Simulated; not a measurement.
Input of a run:

Contents of input.yaml:

```yaml
crystal:
  lattice:
    - [-2.02712119, 2.02712119, 5.00636848]
    - [2.02712119, -2.02712119, 5.00636848]
    - [2.02712119, 2.02712119, -5.00636848]
  atoms:
    - { symbol: Gd, position: [0.0, 0.0, 0.0], spin: 7.0 }
    - { symbol: Rh, position: [0.25, 0.75, 0.5], spin: 0.6 }
    - { symbol: Rh, position: [0.75, 0.25, 0.5], spin: 0.6 }
    - { symbol: Si, position: [0.37686628, 0.37686628, 0.0] }
    - { symbol: Si, position: [0.62313372, 0.62313372, 0.0] }
hamiltonian:
  xc: pbe
  pseudopotentials: { kind: paw }
magnetization:
  spin_polarized: true
kpoints:
  mp_grid: { grid: [9, 9, 9] }
scf:
  occupations: { method: gaussian, width: 0.012 }
output:
  forces: true
  stress: true
  eigenvalues: true
  write_density: true
  write_potential: true
  elf: true
  volumetric_format: npy
```

Potentials or basis: built-in PAW.

Launch:

```sh
$ dft run input.yaml --threads 2 --pin off --max-ram 5632MiB --backend cpu --events-out ev --progress --plain --runs-dir out
```

Q: What does it give for the band gap on the k mesh?

A: None (metal or under the smearing width).

Q: Estimate the pressure.

A: 2.2 GPa.

Forces on the atoms (eV/Å):
```
Gd   0.000  0.000  0.000
Rh   0.000  0.000  0.000
Rh   0.000  0.000  0.000
Si   0.000  0.000  0.156
Si   0.000  0.000 -0.156
```

Caveat: spin-orbit coupling is left out, which moves the levels of the heavy elements; without U or exact exchange the f levels are misplaced, which can close gaps and shift moments and volumes. The state reached can hang on the start; a lower one may exist.

The PBE single point behind this (5 atoms in its input) took 27 s (wall time) on 2 threads of Arm Neoverse V2, with a peak memory of 0.7 GiB. The host was shared, so the time is rough. The program was a development build.
